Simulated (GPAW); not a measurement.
# AlAs (F-43m) in GPAW: settings compared

Aim: see how the results for AlAs move with the level of theory and the settings. Levels: LDA, AM05, PBEsol. Tasks: dielectric tensor.

Program: GPAW 26.7.0. These are calculated values, not measurements. Logs are shortened: lines on timing, memory, paths and dates and some standing lists are left out, and cuts for length are marked. The log counts tension as positive stress, the text compression.

**What was measured.**

From a printed reference work, textbook, for a bulk crystal of AlAs: high-frequency dielectric constant 8.16.

The results are compared with them further down.

## 1. The crystal as given

The structure is cubic, space group F-43m (No. 216). The conventional cell has a = 5.661 Å, b = 5.661 Å, c = 5.661 Å, α = 90.00°, β = 90.00°, γ = 90.00°. As (site symmetry -43m) is surrounded by 4 Al at 2.45 Å. Al (site symmetry -43m) is surrounded by 4 As at 2.45 Å.

## 2. Dielectric tensor, LDA

File run.py:

```python
import numpy as np
from ase import Atoms
from ase.dft.bandgap import bandgap
from ase.io import write
from gpaw import GPAW, PW
from gpaw.response.df import DielectricFunction

atoms = Atoms(['As', 'Al'],
              cell=[[0.0, 2.8304, 2.8304],
                    [2.8304, 0.0, 2.8304],
                    [2.8304, 2.8304, 0.0]],
              scaled_positions=[[0.75, 0.75, 0.75],
                                [0.0, 0.0, 0.0]],
              pbc=True)

calc = GPAW(mode=PW(400),
            xc='LDA',
            kpts={'size': (7, 7, 7), 'gamma': True},
            occupations={'name': 'fermi-dirac', 'width': 0.001},
            nbands=11,
            convergence={'density': 1e-06},
            maxiter=150,
            txt='gpaw.txt')
atoms.calc = calc
energy = atoms.get_potential_energy()
calc.write('gs.gpw')
write('result.traj', atoms)
print(f'Energy: {energy:.6f} eV')
print('Fermi level:', round(calc.get_fermi_level(), 4), 'eV')
print(f'Gap: {bandgap(calc)[0]:.4f} eV, direct: {bandgap(calc, direct=True)[0]:.4f} eV')

for size in [(20, 20, 20)]:
    name = 'x'.join(str(n) for n in size)
    dense = calc.fixed_density(kpts={'size': size, 'gamma': True},
                               nbands=30, convergence={'bands': 24, 'eigenstates': 1e-7},
                               update_fermi_level=True, txt=f'dense-{name}.txt')
    dense.write(f'{name}.gpw', mode='all')
    df = DielectricFunction(f'{name}.gpw', frequencies=np.array([0.0]), hilbert=False, eta=0.001,
                            ecut=80, nbands=24, intraband=False, txt=f'df-{name}.txt')
    for xc in ['RPA']:
        for direction in ['x', 'y', 'z', [0, 1, 1], [1, 0, 1], [1, 1, 0]]:
            e0, e = df.get_macroscopic_dielectric_constant(xc=xc, direction=direction)
            print(f'{name} {xc} {direction}: {e0:.4f} without, {e:.4f} with local fields')
```

Potentials or basis: the program's PAW data sets (release 1.2.1) made for this functional, pw.

Run with:

```
$ OMP_NUM_THREADS=1 python run.py
```

gpaw.txt:

```text
__  _  _
 | _ |_)|_||  |
 |__||  | ||/\| - 26.7.0

Input parameters:
  mode=PW(ecut=400.0),
  convergence={'density': 1e-06},
  kpts=MonkhorstPack(size=(7, 7, 7), gamma=True),
  maxiter=150,
  nbands=11,
  occupations=Occupations(name='fermi-dirac', width=0.001),
  xc=XC(name='LDA')

Diagonalizing LCAO Hamiltonian
Converting LCAO to pw mode

                    As

       Al

Atoms  # Å, Bohr magnetons
|   | symbol |        x |        y |        z |    initial magnetic moments |
|---|--------|----------|----------|----------|-----------------------------|
| 0 |     As | 4.245600 | 4.245600 | 4.245600 | ( 0.0000,  0.0000,  0.0000) |
| 1 |     Al | 0.000000 | 0.000000 | 0.000000 | ( 0.0000,  0.0000,  0.0000) |

Unit cell  # Å
| periodic |        x |        y |        z |  lengths |    angles |
|----------|----------|----------|----------|----------|-----------|
|      yes | 0.000000 | 2.830400 | 2.830400 | 4.002790 | 60.000000 |
|      yes | 2.830400 | 0.000000 | 2.830400 | 4.002790 | 60.000000 |
|      yes | 2.830400 | 2.830400 | 0.000000 | 4.002790 | 60.000000 |

Number of symmetries: 24
Symmetry operations  # r_c * U_cc + t_c -> r_c
|    | kind |            matrix            |
|----|------|------------------------------|
|  0 |  E   |  1, 0, 0,  0, 1, 0,  0, 0, 1 |
|  1 |  σ   |  1, 0, 0,  0, 0, 1,  0, 1, 0 |
|  2 |  σ   |  1, 0,-1,  0, 1,-1,  0, 0,-1 |
|  3 |  C3  |  1, 0,-1,  0, 0,-1,  0, 1,-1 |
|  4 |  C3  |  1,-1, 0,  0,-1, 1,  0,-1, 0 |
|  5 |  σ   |  1,-1, 0,  0,-1, 0,  0,-1, 1 |
|  6 |  σ   |  0, 1, 0,  1, 0, 0,  0, 0, 1 |
|  7 |  C3  |  0, 1, 0,  0, 0, 1,  1, 0, 0 |
|  8 |  C2  |  0, 1,-1,  1, 0,-1,  0, 0,-1 |
|  9 |  S4  |  0, 1,-1,  0, 0,-1,  1, 0,-1 |
| 10 |  C3  |  0, 0, 1,  1, 0, 0,  0, 1, 0 |
| 11 |  σ   |  0, 0, 1,  0, 1, 0,  1, 0, 0 |
| 12 |  S4  |  0, 0,-1,  1, 0,-1,  0, 1,-1 |
| 13 |  C3  |  0, 0,-1,  0, 1,-1,  1, 0,-1 |
| 14 |  S4  |  0,-1, 1,  1,-1, 0,  0,-1, 0 |
| 15 |  C2  |  0,-1, 1,  0,-1, 0,  1,-1, 0 |
| 16 |  C3  |  0,-1, 0,  1,-1, 0,  0,-1, 1 |
| 17 |  S4  |  0,-1, 0,  0,-1, 1,  1,-1, 0 |
| 18 |  S4  | -1, 1, 0, -1, 0, 1, -1, 0, 0 |
| 19 |  C3  | -1, 1, 0, -1, 0, 0, -1, 0, 1 |
| 20 |  C3  | -1, 0, 1, -1, 1, 0, -1, 0, 0 |
| 21 |  S4  | -1, 0, 1, -1, 0, 0, -1, 1, 0 |
| 22 |  σ   | -1, 0, 0, -1, 1, 0, -1, 0, 1 |
| 23 |  C2  | -1, 0, 0, -1, 0, 1, -1, 1, 0 |

BZ-sampling:
  Number of BZ points: 343
  Number of IBZ points: 20

  Monkhorst-Pack size: [7, 7, 7]
  Monkhorst-Pack shift: [0, 0, 0]

K-points  # in reciprocal-cell coordinates
|     |                                coordinates |     weight |
|-----|--------------------------------------------|------------|
|   0 | (  0.00000000,   0.00000000,   0.00000000) | 0.00291545 |
|   1 | (  0.14285714,   0.14285714,   0.00000000) | 0.01749271 |
|   2 | (  0.14285714,   0.14285714,   0.14285714) | 0.02332362 |
|   3 | (  0.28571429,   0.14285714,   0.14285714) | 0.03498542 |
|   4 | (  0.28571429,   0.28571429,   0.00000000) | 0.01749271 |
|   5 | (  0.28571429,   0.28571429,   0.14285714) | 0.06997085 |
|   6 | (  0.28571429,   0.28571429,   0.28571429) | 0.02332362 |
|   7 | (  0.42857143,  -0.28571429,  -0.28571429) | 0.03498542 |
|   8 | (  0.42857143,   0.28571429,  -0.42857143) | 0.13994169 |
|   9 | (  0.42857143,   0.28571429,  -0.28571429) | 0.06997085 |
| ... |                                            |            |
|  19 | (  0.42857143,   0.42857143,   0.42857143) | 0.02332362 |

Plane wave coefficients: 869
Cutoff: 400.0 eV

Spin-components: 1 (collinear spins)
Bands:           11
Projectors:      10
Spin-degeneracy: 2
Datatype:        complex128

Parallelization:
  kpt:    1
  domain: 1
  band:   1

Density:
  Valence electrons: 8.0
  Components: 1
  Grid points: [20 20 20]
  Charge: 0.0  # |e|

Potential:
  Grid points: [20 20 20]

species:
  As:
    name:    Arsenic
    Z:       33.0
    valence: 5
    core:    28
    charge:  0.0  # [|e|]
    compensation charges:
      type: gauss
      rc: 0.33  # [Å]
      lmax: 2
    cutoffs:
      filter: 1.87  # [Å]
      core: 2.96  # [Å]
    projectors
    | kind |    occ | energy [eV] | rcut [Å] |
    |------|--------|-------------|----------|
    |   4s |  2.000 |     -14.691 |    1.058 |
    |   4p |  3.000 |      -5.342 |    1.058 |
    |    s |        |      12.520 |    1.058 |
    |    p |        |      21.869 |    1.058 |
    |    d |        |       0.000 |    1.058 |

    Using partial waves for As as LCAO basis

  Al:
    name:    Aluminium
    Z:       13.0
    valence: 3
    core:    10
    charge:  0.0  # [|e|]
    compensation charges:
      type: gauss
      rc: 0.34  # [Å]
      lmax: 2
    cutoffs:
      filter: 1.91  # [Å]
      core: 2.36  # [Å]
    projectors
    | kind |    occ | energy [eV] | rcut [Å] |
    |------|--------|-------------|----------|
    |   3s |  2.000 |      -7.830 |    1.085 |
    |   3p |  1.000 |      -2.783 |    1.085 |
    |    s |        |      19.382 |    1.085 |
    |    p |        |      24.428 |    1.085 |
    |    d |        |       0.000 |    1.085 |

    Using partial waves for Al as LCAO basis

Reference energy: -67998.329131  # eV

eigensolver:
  PPCG
  Converge bands: occupied
  niter=2

density mixing:
  MSR1-Mixer
  Pratt-step length: 0.05
  Maximum mixing coefficient: 0.75
  Old densities: 10
  SVD Regularization: 0.005
  Good broyden scale: 1.0
  Trust region scale: 1.0
  Backstep threshold: 4.0
  History deletion threshold: 6.0
  Fourier metric: weight=20.0, sigma=0.015

occupation numbers:
  Fermi-Dirac:
    width: 0.0010  # eV

poisson solver:
  ecut: 3200.0  # eV

xc functional:
  name: None

convergence criteria:
- Maximum integral of absolute [dens]ity change: 1e-06 electrons / valence electron
- Maximum [total energy] change in last 3 cyles: 0.0005 eV / valence electron
- Maximum integral of absolute [eigenst]ate change: 4e-08 eV^2 / valence electron
maximum number of iterations: 150

SCF iterations
|iter     | |      energy | eigst |  dens |
|---------|-|-------------|-------|-------|
|iter:   1| |  -10.709827 | -0.42 |       |
|iter:   2| |  -10.675204 | -2.66 | -0.82 |
|iter:   3| |  -10.502552 | -2.09 | -0.85 |
|iter:   4| |  -10.499572 | -3.65 | -1.49 |
|iter:   5| |  -10.499346c| -4.72 | -2.05 |
|iter:   6| |  -10.499337c| -6.09 | -2.84 |
|iter:   7| |  -10.499337c| -7.67c| -3.75 |
|iter:   8| |  -10.499337c| -7.70c| -4.16 |
|iter:   9| |  -10.499337c| -9.06c| -5.48 |
|iter:  10| |  -10.499337c| -9.65c| -6.14c|

Converged in 10 steps
Energy contributions relative to reference atoms: (reference = -67998.329131)

Energy contributions:
  Kinetic:          19.572253
  Coulomb:         -17.488961
  Zero:             -0.009689
  External:          0.000000
  Xc:              -12.572940
  Entropy:          -0.000000
  Spinorbit:         0.000000
  ----------------------------
  Free energy:     -10.499337
  Extrapolated:    -10.499337

dipole moment: (-6.425742, -6.425742, -6.425742)  # |e|*Ang

Fermi level: 4.750
Eigenvalues  # (at kpt = [0.000, 0.000, 0.000])
| band index |      eig [eV] | occ [0-2] |
|------------|---------------|-----------|
|          0 |        -7.838 |     2.000 |
|          1 |         4.068 |     2.000 |
|          2 |         4.068 |     2.000 |
|          3 |         4.068 |     2.000 |
|          4 |         5.937 |     0.000 |
|          5 |         8.329 |     0.000 |
|          6 |         8.329 |     0.000 |
|          7 |         8.329 |     0.000 |
|          8 |        12.736 |     0.000 |
|          9 |        13.141 |     0.000 |
|         10 |        13.141 |     0.000 |

Gap: 1.453 eV
Transition (v -> c):
  (s=0, k=0, n=3, [0.00, 0.00, 0.00]) -> (s=0, k=16, n=4, [0.43, 0.43, 0.00])
Direct/indirect transitions are different
Direct gap: 1.869 eV
Transition at: (s=0, k=0, n=3, [0.00, 0.00, 0.00])
# Writing to gs.gpw (mode='')
```

Run time: 99 s. Hardware: 1 thread of Arm Neoverse V1, shared host; peak memory 0.39 GiB.

What came out:

```yaml
Free_energy: -10.4993 eV
Band_gap_on_the_k_mesh: 1.45 eV, indirect (least direct gap 1.87 eV)
Electronic_dielectric_tensor_diagonal: 8.89
```

Electronic dielectric tensor:
```
8.89 0.00 0.00
0.00 8.89 0.00
0.00 0.00 8.89
```

Caveat: the long-wavelength limit can be off by a per cent or two.

## 3. Dielectric tensor, AM05

Changes to run.py since step 2:

```diff
@@ -4,4 +4,6 @@
 from ase.io import write
-from gpaw import GPAW, PW
+from gpaw import GPAW, PW, setup_paths
 from gpaw.response.df import DielectricFunction
+
+setup_paths.insert(0, '.')
 
@@ -16,3 +18,3 @@
 calc = GPAW(mode=PW(400),
-            xc='LDA',
+            xc='AM05',
             kpts={'size': (7, 7, 7), 'gamma': True},
```

Potentials or basis: PAW data sets generated in the run's folder for this functional, pw.

Run with:

```
$ gpaw-setup -f AM05 Al As
$ OMP_NUM_THREADS=1 python run.py
```

gpaw.txt:

```text
__  _  _
 | _ |_)|_||  |
 |__||  | ||/\| - 26.7.0

Input parameters:
  mode=PW(ecut=400.0),
  convergence={'density': 1e-06},
  kpts=MonkhorstPack(size=(7, 7, 7), gamma=True),
  maxiter=150,
  nbands=11,
  occupations=Occupations(name='fermi-dirac', width=0.001),
  xc=XC(name='AM05')

Diagonalizing LCAO Hamiltonian
Converting LCAO to pw mode

                    As

       Al

Atoms  # Å, Bohr magnetons
|   | symbol |        x |        y |        z |    initial magnetic moments |
|---|--------|----------|----------|----------|-----------------------------|
| 0 |     As | 4.245600 | 4.245600 | 4.245600 | ( 0.0000,  0.0000,  0.0000) |
| 1 |     Al | 0.000000 | 0.000000 | 0.000000 | ( 0.0000,  0.0000,  0.0000) |

Unit cell  # Å
| periodic |        x |        y |        z |  lengths |    angles |
[... 169 lines left out ...]
|iter:   3| |   -9.593164 | -2.07 | -0.87 |
|iter:   4| |   -9.592799 | -3.39 | -1.48 |
|iter:   5| |   -9.592834c| -4.49 | -2.03 |
|iter:   6| |   -9.592838c| -6.16 | -2.85 |
|iter:   7| |   -9.592838c| -7.84c| -3.76 |
|iter:   8| |   -9.592838c| -8.66c| -4.22 |
|iter:   9| |   -9.592838c| -9.42c| -5.41 |
|iter:  10| |   -9.592838c| -9.73c| -5.91 |
|iter:  11| |   -9.592838c|-10.81c| -6.86c|

Converged in 11 steps
Energy contributions relative to reference atoms: (reference = -68005.749928)

Energy contributions:
  Kinetic:          19.179138
  Coulomb:         -17.065597
  Zero:             -0.021364
  External:          0.000000
  Xc:              -11.685016
  Entropy:          -0.000000
  Spinorbit:         0.000000
  ----------------------------
  Free energy:      -9.592838
  Extrapolated:     -9.592838

dipole moment: (-6.352319, -6.352319, -6.352319)  # |e|*Ang

Fermi level: 5.059
Eigenvalues  # (at kpt = [0.000, 0.000, 0.000])
| band index |      eig [eV] | occ [0-2] |
|------------|---------------|-----------|
|          0 |        -7.599 |     2.000 |
|          1 |         4.267 |     2.000 |
|          2 |         4.267 |     2.000 |
|          3 |         4.267 |     2.000 |
|          4 |         6.295 |     0.000 |
|          5 |         8.526 |     0.000 |
|          6 |         8.526 |     0.000 |
|          7 |         8.526 |     0.000 |
|          8 |        13.177 |     0.000 |
|          9 |        13.270 |     0.000 |
|         10 |        13.270 |     0.000 |

Gap: 1.497 eV
Transition (v -> c):
  (s=0, k=0, n=3, [0.00, 0.00, 0.00]) -> (s=0, k=16, n=4, [0.43, 0.43, 0.00])
Direct/indirect transitions are different
Direct gap: 2.028 eV
Transition at: (s=0, k=0, n=3, [0.00, 0.00, 0.00])
# Writing to gs.gpw (mode='')
```

Wall time 1.7 min (1 thread of Arm Neoverse V1, shared host); peak memory 0.39 GiB.

Results:

- Free energy: -9.5928 eV
- Band gap on the k mesh: 1.50 eV, indirect (least direct gap 2.03 eV)
- Electronic dielectric tensor (diagonal): 8.61

Electronic dielectric tensor:
```
8.61 0.00 0.00
0.00 8.61 0.00
0.00 0.00 8.61
```

Caveat: the long-wavelength limit can be off by a per cent or two.

(Continued in part 2 of 2.)
